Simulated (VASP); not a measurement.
Crystal: As2Ru (Anduoite).

```
CELL_PARAMETERS angstrom
5.42790 0.00000 0.00000
0.00000 6.18340 0.00000
0.00000 0.00000 2.96850
ATOMIC_POSITIONS crystal
As 0.17000 0.36660 0.00000
As 0.83000 0.63340 0.00000
As 0.67000 0.13340 0.50000
As 0.33000 0.86660 0.50000
Ru 0.00000 0.00000 0.00000
Ru 0.50000 0.50000 0.50000
```

| Property | Result |
| --- | --- |
| Program | VASP 6.6.1 |
| Task | relaxation of cell and atoms |
| Functional | r2SCAN |
| Potentials or basis | VASP PAW PBE potentials, release 64 (As, Ru_pv) |
| Cutoff | 600 eV |
| k mesh | 6 × 6 × 10 |
| Occupations | gaussian, width 0.03 eV |
| Spin | no spin polarisation |

At the start: pressure 2.5 GPa; volume 16.61 Å³/atom.

Question: Where does the relaxation end?

Answer: Over 11 steps the energy falls by 2.4 meV/atom and the volume is 16.87 Å³/atom (+1.6 %); space group Pnnm (No. 58, to 0.05 Å).

The path:
```
step  energy change (eV)  largest force (eV/Å)  pressure (GPa)  volume (Å³)
   1              0.0000                0.0234            2.47        99.63
   2              0.0113                0.1364           -3.51       103.36
   3             -0.0125                0.0653           -0.15       101.17
   4             -0.0146                0.0269            0.01       101.19
   5             -0.0146                0.0230            0.02       101.19
   6             -0.0146                0.0223            0.01       101.19
   7             -0.0146                0.0207            0.00       101.19
   8             -0.0147                0.0044            0.05       101.20
   9             -0.0147                0.0023            0.05       101.20
  10             -0.0147                0.0022           -0.08       101.26
  11             -0.0147                0.0009            0.00       101.22
```

Final structure:
```
As Ru
1.0
     5.43445    0.00000    0.00000
     0.00000    6.20352    0.00000
     0.00000    0.00000    3.00252
As Ru
4 2
Direct
  0.17082 0.36659 0.00000
  0.82918 0.63341 0.00000
  0.67082 0.13341 0.50000
  0.32918 0.86659 0.50000
  0.00000 0.00000 0.00000
  0.50000 0.50000 0.50000
```

Caveat: the PAW data sets were made with another functional, which shifts forces and pressure a little.

Timing: the r2SCAN cell relaxation behind this (6 atoms in its input) took 38 min on 2 MPI ranks of Intel Xeon Platinum 8259CL (Skylake/Cascade Lake). The command was `mpirun -np 2 vasp_std > vasp.out`. The host was shared with other jobs.
